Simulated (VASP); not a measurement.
Runs of VASP 6.6.1 on Al2O3. Symmetry: P-3m1, No. 164, trigonal system. Conventional cell: a = 3.017 Å, b = 3.017 Å, c = 7.575 Å, α = 90.00°, β = 90.00°, γ = 120.00°. Around Al (site symmetry 3m) lie 4 O at 1.68 to 1.84 Å. O (site symmetry -3m) has 2 Al at 1.68 Å as nearest neighbours. O (site symmetry 3m) has 3 Al at 1.84 Å as nearest neighbours. Measurements of this composition are mostly on another form, of space group No. 167.

```csv
task,level,potentials or basis,cell,cutoff (eV),smearing,other keys,gap on the mesh (eV),pressure (GPa),largest force (eV/Å)
band structure,BLYP+D3,"VASP PAW PBE potentials, release 64 (Al_GW, O_GW)",volume scaled by 0.88,550,fermi-dirac 0.1 eV,-,(a),24.5,(b)
single point,RPBE,"VASP PAW PBE potentials, release 64 (Al, O)",cell strained at random at fixed volume,520,gaussian 0.1 eV,-,2.40,2.7,0.20
relaxation of the atoms,rev-vdW-DF2,"VASP PAW PBE potentials, release 64 (Al, O)","atoms relaxed from: atoms moved at random, drawn with an rms of 0.02 Å",520,gaussian 0.01 eV,-,2.30,-1.4,0.01
single point,LDA,"VASP PAW LDA potentials, release 54 (Al, O)",as given,520,gaussian 0.05 eV,-,2.19,-7.6,0.43
```

Alike in all rows: no spin polarisation; k mesh 10 × 10 × 4.

**Question.** Fill in the values left out.

**Answer.** (a) 3.47; (b) 1.51.

Caveats: the PAW data sets were made with another functional, which shifts forces and pressure a little (some runs).

A k mesh can miss the band edges.

Wall-clock times with 5 atoms in the input: LDA single point, 25 s; BLYP+D3 band structure, 76 s; RPBE single point, 2.2 min; rev-vdW-DF2 relaxation, 19 min. They ran on one MPI rank of Intel Xeon Platinum 8488C (Sapphire Rapids). Launch command of the longest: `mpirun -np 1 vasp_std > vasp.out`. This isn't a like-for-like benchmark. The hosts were shared with other jobs, which can slow a run.
